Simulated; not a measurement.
**Ge: the effect of target pressure**

Crystal: Ge.

```
CELL_PARAMETERS angstrom
0.00000 2.88574 5.11566
2.63050 0.00000 5.11566
2.63050 2.88574 0.00000
ATOMIC_POSITIONS crystal
Ge 0.72649 0.27351 0.72649
Ge 0.27351 0.72649 0.27351
Ge 0.21813 0.21813 0.78187
Ge 0.78187 0.78187 0.21813
```

This isn't the form of Ge at room conditions, which is diamond.

Alike in all runs:

```yaml
Program: an electronic-structure code
Task: relaxation of cell and atoms
Functional: PBEsol
Potentials_or_basis: built-in PAW
Cutoff: "420 eV (not typed: the program's choice for these potentials)"
k_mesh: 7 × 7 × 7
Occupations: fermi-dirac, width 0.05 eV
Spin: no spin polarisation
```

Each run relaxes the cell or the atoms first.

```csv
target pressure,relaxed volume (Å³/atom)
0 GPa,18.38
2 GPa,17.93
5 GPa,17.36
10 GPa,16.58
20 GPa,?
30 GPa,14.63
```

**Question.** What does the run with target pressure 20 GPa give?

**Answer.** Relaxed volume 15.45 Å³/atom.

Worked out: In Murnaghan's law V^(-B') rises as a straight line in P. The other rows fit best with B' = 4.3, V0 = 18.38 Å³/atom and B0 = 77 GPa, which gives 15.45 Å³/atom at 20 GPa, against the run's 15.45.

Caveats: the plane-wave basis is chosen anew once the cell has moved, so the energies of steps on either side of that aren't comparable; the PAW data sets come from PBE, with cores solved anew for the run's functional, which leaves a small shift of forces and pressure; the volume moved by over 15 % (some runs).

Run times: 6 timed runs behind this (PBEsol cell relaxation; inputs of 4 atoms) took 28 to 64 s of wall time each (median 42 s), on 2 threads of Arm Neoverse V1. Launch command: `dft run input.yaml --threads 2 --pin off --max-ram 5632MiB --backend cpu --events-out ev --progress --plain --runs-dir out`. The hosts were shared, and the program was a development build.
